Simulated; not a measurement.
# SbAs (R3m): settings compared

One crystal, SbAs, is run at these levels: revPBE, PBE; tasks: band structure, phonons.

Program: an electronic-structure code. These are calculated values, not measurements. Logs are shortened: lines on timing, memory, paths and dates and some standing lists are left out, and cuts for length are marked.

### 1 The structure

The structure is trigonal, space group R3m (No. 160). Conventional cell: a = 4.065 Å, b = 4.065 Å, c = 11.150 Å, α = 90.00°, β = 90.00°, γ = 120.00°. Around Sb (site symmetry 3m) lie 3 As at 2.73 Å. As (site symmetry 3m) is surrounded by 3 Sb at 2.73 Å.

The cell is a database's computed one.

### 2 Band structure, revPBE

File input.yaml:

```yaml
crystal:
  lattice:
    - [2.0327141219, 1.1735880455, 3.7165943]
    - [-2.0327141219, 1.1735880455, 3.7165943]
    - [0.0, -2.3471760909, 3.7165943]
  atoms:
    - { symbol: Sb, position: [0.77090159, 0.77090159, 0.77090159] }
    - { symbol: As, position: [0.22910041, 0.22910041, 0.22910041] }
kpoints:
  mp_grid: { grid: [8, 8, 8] }
  band_path:
    path:
      - [0.0, 0.0, 0.0]
      - [0.5, 0.0, 0.0]
      - [0.5, 0.2331403558, -0.2331403558]
    npoints: 10
scf:
  occupations: { method: fermi_dirac, width: 0.05 }
hamiltonian:
  xc: revpbe
  pseudopotentials: { kind: all_electron, lapw: { basis_error: 0.001 } }
output:
  forces: true
  stress: true
  eigenvalues: true
```

Potentials or basis: all-electron LAPW, scalar-relativistic.

Run with:

```sh
> dft run input.yaml --threads 1 --pin off --max-ram 3072MiB --backend cpu --events-out ev --progress --plain --runs-dir out
```

What it wrote:

```text
Warning: RAYON_NUM_THREADS=1 ignored (pool sized by the plan → 1); use --threads N
LAPW: plane waves up to 8.113 Å⁻¹, error target 1.0e-3 eV per atom; small_component_spin mean_spin; As in spheres of 1.323 Å, 23 of its electrons in bands, Dirac shells []; Sb in spheres of 1.406 Å, 23 of its electrons in bands, Dirac shells [] (how accurate: hamiltonian.pseudopotentials.lapw.basis_error, Limitations)
Engine: dft, x86_64-unknown-linux-gnu
Pseudopotentials: kind: all_electron
Pseudopotential: Sb, LAPW, valence charge 23, lapw/all_electron/scalar/gaussian/Sb, Koelling and Harmon's equation, gaussian nucleus
Pseudopotential: As, LAPW, valence charge 23, lapw/all_electron/scalar/gaussian/As, Koelling and Harmon's equation, gaussian nucleus
Functional definition: revPBE
  parameter kappa = 1.245
  parameter beta = 0.06672455060314922
  exchange = pbe_x(kappa = kappa, mu = beta*pi^2/3)
  correlation = pbe_c(beta = beta)
Crystal: 2 atoms, lattice volume = 53.197 Å³
Basis set: ecut = 250.75691486166568 eV, 483 PW (Γ), exchange–correlation at level 2
Bands: 28, of which v1, the nominal top of the filled ones, is band 23 counted from 1 (22 counted from 0)
Symmetry: 6 space group operations
Space group: R3m (ITA 160), of the structure as read, at distance tolerance 3.8e-5 Å
k-points: 65 of 512 (time reversal used)
Non-local potential: Sb, projectors of the file, none
Non-local potential: As, projectors of the file, none
Initial density: superposition of atomic densities (chi_scale 0.1, normalization cell, long waves kept (reshape's long-wave potential 0.00 eV rms))
Initial wavefunctions: plane waves of lowest kinetic energy (no species holds an atomic orbital)
Functional: x = revpbe(κ = 1.245, μ = 0.2195149727645171), c = pbe(β = 0.06672455060314922)
iter 1 solved again at ethr=6.65e-4 eV; its pass at ethr=1.00e-1 eV (dr2=3.06e-1 eV) is discarded
SCF iter   1: F=—  HF=-237902.543618 eV  |F-HF|=—  |Δ(HF+E_count)|=         —  Δρ=1.93e-2  dr2=3.07e-1  ethr=6.65e-4  ⟨swp⟩=2.3  Hψ=11584  notcnv=0
preconditioner: auto → none  [insulator: Δε(μ)=0.189 eV  Ē_g=10.185 eV  σ=0.050 eV  W_gap=0.51  n_scr=14 (ndim 8)  ℏωp=16.1 eV  f_vac=0.022  D(μ)=0.16/eV (n_scr^D=0)  ε∞_Penn≈3.5]
SCF iter   2: F=—  HF=-237902.500982 eV  |F-HF|=—  |Δ(HF+E_count)|=   4.26e-2  Δρ=8.61e-3  dr2=4.65e-2  ethr=6.65e-4  ⟨swp⟩=2.1  Hψ=5582  notcnv=0  defer=1
SCF iter   3: F=—  HF=-237902.489970 eV  |F-HF|=—  |Δ(HF+E_count)|=   1.10e-2  Δρ=4.73e-3  dr2=1.16e-2  ethr=1.01e-4  ⟨swp⟩=2.0  Hψ=5569  notcnv=0
iter 4 solved again at ethr=2.36e-6 eV; its pass at ethr=2.51e-5 eV (dr2=1.09e-3 eV) is discarded
SCF iter   4: F=—  HF=-237902.491082 eV  |F-HF|=—  |Δ(HF+E_count)|=         —  Δρ=1.51e-3  dr2=1.09e-3  ethr=2.36e-6  ⟨swp⟩=2.0  Hψ=8969  notcnv=0
the basis was enlarged: its passes take 217.5 KiB over the memory plan, 1 of 1 planned eigensolver slots
SCF iter   5: F=—  HF=-237902.491028 eV  |F-HF|=—  |Δ(HF+E_count)|=   5.37e-5  Δρ=2.68e-4  dr2=3.68e-5  ethr=2.36e-6  ⟨swp⟩=2.0  Hψ=5255  notcnv=0
SCF iter   6: F=—  HF=-237902.491051 eV  |F-HF|=—  |Δ(HF+E_count)|=   2.29e-5  Δρ=3.81e-5  dr2=6.18e-7  ethr=8.00e-8  ⟨swp⟩=3.0  Hψ=5440  notcnv=0
SCF iter   7: F=-237902.491052 eV  HF=-237902.491052 eV  |F-HF|=8.69e-8  |Δ(HF+E_count)|=   2.68e-7  Δρ=1.06e-5  dr2=6.05e-8  ethr=1.34e-9  ⟨swp⟩=3.0  Hψ=5577  notcnv=0
SCF 1 converged in 7 iterations: F = -237902.491052 eV  dr2 = 6.05e-8
NSCF: frozen V_eff on 21 k-points
SCF converged after 7 iterations
Free energy (F): -237902.491052 eV
Harris-Foulkes:  -237902.491052 eV  (|F-HF|=8.69e-8)
Internal energy: -237902.489426 eV  (E = F + TS)
E sigma→0 (E₀):  -237902.490239 eV
Entropy (-TS):   -0.001625 eV (-0.813 meV/atom)
Fermi energy:    11.874506 eV
--- Per-component energies (eV) ---
  E_band       = -2192.705241
  E_kinetic    = 248781.853018
  E_xc         = -6935.942491
  E_electrostatic = -479748.399953  (all electrons and nuclei)
  E_smearing   = -0.001625  (= −TS)
  E_closure    = 0.000000  (closes the sum)
  E_atoms      = -237894.304339  (free atoms, spherical and without spin; not in F)
  Σ components = -237902.491052   (vs F -237902.491052, Δ=0.00e0)
  Basis errors (estimates in eV, not in F): energy 4.4e-4 per atom: plane waves 4.0e-4 (2.2e-4 summed), levels above the bands 8.6e-54, relativity 4.4e-8, radial functions 4.3e-5, core shells 1.3e-8; eigenvalues (radial functions only) 1.1e-6; not estimated: angular momenta, meshes, grids; target (lapw.basis_error) 1.0e-3; muffin-tin radii As 1.323 Å, Sb 1.406 Å
--- Forces (eV/Å), atoms counted from 1 ---
  atom   1  Sb    -0.00000000    -0.00000000    -0.18390984
  atom   2  As     0.00000000     0.00000000     0.18388216
  max |Σ_I F_I| component: 2.77e-5 eV/Å
--- Stress (GPa, compression-positive) ---
        2.419628       0.000000       0.000000
        0.000000       2.419628      -0.000000
        0.000000      -0.000000       1.782968
  P = ⅓ Tr σ = 2.2074 GPa (22.074 kbar)
--- Band table (eV; the first three rows and the last of 65) ---
  k-point 0: bands = ["-173.9206", "-132.9647", "-117.2306", "-117.2306", "-117.2152", "-85.9315", "-85.9315", "-85.9040", "-24.2150", "-24.2150", "-24.2018", "-24.2018", "-24.1955", "-17.7285", "-17.7285", "-17.6990", "-17.6990", "-17.6928", "-1.8274", "6.2560", "9.4891", "9.9278", "9.9278", "13.6359", "14.6009", "14.6009", "17.8406", "17.8406"]
  k-point 1: bands = ["-173.9206", "-132.9647", "-117.2306", "-117.2306", "-117.2152", "-85.9315", "-85.9315", "-85.9040", "-24.2150", "-24.2149", "-24.2018", "-24.2018", "-24.1954", "-17.7288", "-17.7272", "-17.6995", "-17.6993", "-17.6920", "-1.6484", "5.6510", "9.5254", "9.8343", "9.9940", "13.7119", "14.1827", "14.3304", "17.0417", "17.5727"]
  k-point 2: bands = ["-173.9206", "-132.9647", "-117.2306", "-117.2306", "-117.2152", "-85.9315", "-85.9315", "-85.9040", "-24.2148", "-24.2144", "-24.2018", "-24.2018", "-24.1952", "-17.7296", "-17.7242", "-17.7007", "-17.7002", "-17.6898", "-1.1226", "4.2993", "9.3993", "9.6396", "10.4104", "12.9976", "13.4762", "13.6639", "17.2588", "17.8597"]
  k-point 64: bands = ["-173.9206", "-132.9647", "-117.2306", "-117.2306", "-117.2152", "-85.9315", "-85.9315", "-85.9040", "-24.2149", "-24.2149", "-24.2014", "-24.2014", "-24.1952", "-17.7296", "-17.7296", "-17.6973", "-17.6973", "-17.6912", "-0.6165", "2.5809", "10.2499", "10.2499", "11.1824", "12.4452", "12.4452", "13.2608", "18.9947", "21.2858"]
```

Wall time 62 s (1 thread of Intel Xeon at 2.50GHz (Skylake/Cascade Lake), shared host); peak memory 0.39 GiB.

What came out:

```yaml
Free_energy: -237902.4911 eV
Pressure: 2.2 GPa
Largest_force: 0.184 eV/Å
Band_gap_along_the_path: none (metal or under the smearing width)
```

Forces on the atoms (eV/Å):
```
Sb   0.000  0.000 -0.184
As   0.000  0.000  0.184
```

Levels at the corners of the path, in eV from the Fermi level:
```
point  band 21  band 22  band 23  band 24  band 25  band 26
    Γ    -2.39    -1.95    -1.95     1.76     2.73     2.73
    L    -2.47    -2.45    -0.55    -0.32     0.36     0.98
   B1    -5.28    -4.97    -1.21     0.90     4.61     4.70
```

Caveat: spin-orbit coupling is left out, which moves the levels of the heavy elements.

### 3 Phonons, PBE

File input.yaml:

```yaml
crystal:
  lattice:
    - [2.0327141219, 1.1735880455, 3.7165943]
    - [-2.0327141219, 1.1735880455, 3.7165943]
    - [0.0, -2.3471760909, 3.7165943]
  atoms:
    - { symbol: Sb, position: [0.77090159, 0.77090159, 0.77090159] }
    - { symbol: As, position: [0.22910041, 0.22910041, 0.22910041] }
kpoints:
  mp_grid: { grid: [6, 6, 6] }
scf:
  occupations: { method: fermi_dirac, width: 0.05 }
hamiltonian:
  xc: pbe
  pseudopotentials: { kind: all_electron, lapw: { basis_error: 0.001 } }
output: {}
phonons:
  method: fd
  supercell: [1, 1, 1]
```

Potentials or basis: all-electron LAPW, scalar-relativistic.

Run with:

```sh
> dft run input.yaml --threads 1 --pin off --max-ram 3072MiB --backend cpu --events-out ev --progress --plain --runs-dir out
```

What it wrote:

```text
Warning: RAYON_NUM_THREADS=1 ignored (pool sized by the plan → 1); use --threads N
LAPW: plane waves up to 8.445 Å⁻¹, error target 1.0e-3 eV per atom; small_component_spin mean_spin; As in spheres of 1.285 Å, 23 of its electrons in bands, Dirac shells []; Sb in spheres of 1.362 Å, 23 of its electrons in bands, Dirac shells [] (how accurate: hamiltonian.pseudopotentials.lapw.basis_error, Limitations)
[... 4 set-up lines as earlier in the session ...]
Functional definition: PBE
  parameter kappa = 0.804
[... 1 set-up line as earlier in the session ...]
[... 93 lines left out ...]
  k-point 2: bands = ["-173.8823", "-132.9678", "-117.2588", "-117.2588", "-117.2450", "-85.9460", "-85.9459", "-85.9199", "-24.2962", "-24.2955", "-24.2842", "-24.2842", "-24.2777", "-17.7655", "-17.7572", "-17.7377", "-17.7371", "-17.7244", "-0.6950", "3.1972", "9.2923", "9.4560", "10.6327", "12.3040", "12.7803", "13.1505", "17.7552", "18.8184"]
  k-point 31: bands = ["-173.8823", "-132.9678", "-117.2588", "-117.2588", "-117.2450", "-85.9459", "-85.9459", "-85.9199", "-24.2963", "-24.2963", "-24.2839", "-24.2839", "-24.2780", "-17.7648", "-17.7648", "-17.7336", "-17.7336", "-17.7274", "-0.7044", "2.4771", "10.1821", "10.1821", "11.0734", "12.3612", "12.3612", "13.1595", "18.8749", "21.2290"]
--- Phonons: 4 displaced members + reference (amplitude 0.01 Å, Σ member SCF iterations 24) ---
  symmetry images taken by strict's conditions (phonons.symmetry_images: auto; settled by no image being taken that strict refuses)
  ASR residual: 7.201e-4 → 0.000e0 eV/Å²; symmetrization residual: 3.656e-5 eV/Å²
  largest component of a force at the reference: 1.1e-1 eV/Å
  ASR residual per site (eV/Å²): 4.77e-4 7.20e-4
  Γ frequencies (cm⁻¹): 0.00 0.00 0.00 151.36 151.36 195.37
  density of states and harmonic sums: on the 18×18×18 q-mesh, interpolated from the force constants of a 1×1×1 supercell (no non-analytic term)
  largest difference from the sums on the solved wave vectors: F 6.30e-1 eV, S 8.87e-4 and C_V 2.58e-4 eV/K
  zero-point energy: 0.040976 eV/cell   skipped modes (ω ≤ 0): 30, of them read as no rigid motion or as one in doubt: 27 (8.745e-3 modes/cell left out, lowest 0.00 cm⁻¹)   left out of the sums: 1.54e-3 of the cell's modes: C_V's classical limit lies that fraction below 3 k_B per atom; for a crystal, a wire or a layer, F and S can be off by more, and a phonons.interpolated_qmesh denser along its periods is the remedy for the sampling
```

It took 4.3 min on 1 thread of Intel Xeon at 2.50GHz (Skylake/Cascade Lake), shared host; peak memory 0.43 GiB.

Results:

| Property | Result |
| --- | --- |
| Free energy | -237892.1676 eV |
| Largest force | 0.110 eV/Å |
| Band gap on the k mesh | none (metal or under the smearing width) |
| Highest phonon frequency at Γ | 195 cm⁻¹ |

Forces in eV/Å, atoms in the order of the input:
```
Sb   0.000  0.000 -0.110
As   0.000  0.000  0.110
```

Levels at points of the mesh, in eV from the Fermi level:
```tsv
k point	band 20	band 21	band 22	band 23	band 24	band 25	band 26	band 27
(0.00, 0.00, 0.00)	-5.47	-2.19	-1.75	-1.75	1.95	2.91	2.91	6.16
(0.00, 0.00, -0.50)	-9.78	-2.27	-2.25	-0.39	-0.14	0.54	1.16	7.91
(0.00, -0.50, -0.50)	-8.50	-5.38	-3.74	-3.60	1.69	5.06	5.99	6.70
(-0.50, -0.50, -0.50)	-9.13	-1.42	-1.42	-0.53	0.76	0.76	1.56	7.27
```

Phonon frequencies in cm⁻¹ (negative: imaginary):
| q point | frequencies |
| --- | --- |
| (0.000, 0.000, 0.000) | 0 0 0 151 151 195 |

Caveat: the k mesh is thin for a metal, which can move the energy by tens of meV per atom; a metal's response needs a denser mesh. Spin-orbit coupling is left out, which matters for the levels of Sb.
